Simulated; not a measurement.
**All-electron card of LaB₂Ir₃**

```xyz
6
Lattice="5.5430 0.0000 0.0000 -2.7715 4.8004 0.0000 0.0000 0.0000 3.1160" Properties=species:S:1:pos:R:3 pbc="T T T"
La    0.0000    0.0000    0.0000
B     0.0000    3.2003    0.0000
B     2.7715    1.6001    0.0000
Ir    2.7715    0.0000    1.5580
Ir    1.3858    2.4002    1.5580
Ir   -1.3858    2.4002    1.5580
```

Atoms are numbered in the order listed.

The cell is COD entry 1510723, as deposited and not checked against the literature; nothing was relaxed.

Spin–orbit coupling is left out, though it moves levels of the heavy atoms by tenths of an eV or more.

Methods: DFT, PBE, all-electron LAPW, scalar-relativistic; DFT, PBE, PAW with the program's default frozen-core files, scalar-relativistic.

For LAPW: a Γ-centred 7×7×10 k mesh, Fermi–Dirac smearing of 0.05 eV, basis error target 1 meV/atom, no spin polarisation. PAW takes a cutoff of 420 eV at this cell. The runs share mesh, smearing and spin set-up. Values come from LAPW unless marked.

* Pressure at this cell: 4.12 GPa
* Density of states at the Fermi level (0.2 eV bin): 2.04 states/eV per cell
* Bader charges (from the PAW run): La1 +1.49, B2 0.00, Ir4 -0.50 e
* Volume per atom: 93.3 bohr³

Problem. Löwdin charges (with 0.30 e of the cell spilling out of the atomic basis, so their sizes and signs hang on that basis): what does the calculation give?

Solution. La1 0.00, B2 -0.78, Ir4 0.62 e.

Problem. Band gap: what does the calculation give?

Solution. none: bands cross the Fermi level, a metal.

Problem. Give the computed value. Stress xx, yy, zz (compression positive).

Solution. 3.93, 3.93, 4.51 GPa.

Run times: of two timed runs behind this (inputs of 6 atoms), the shorter took 29 s of wall time and the longer 72 s, on 2 threads (processor not recorded). The program was a development build.
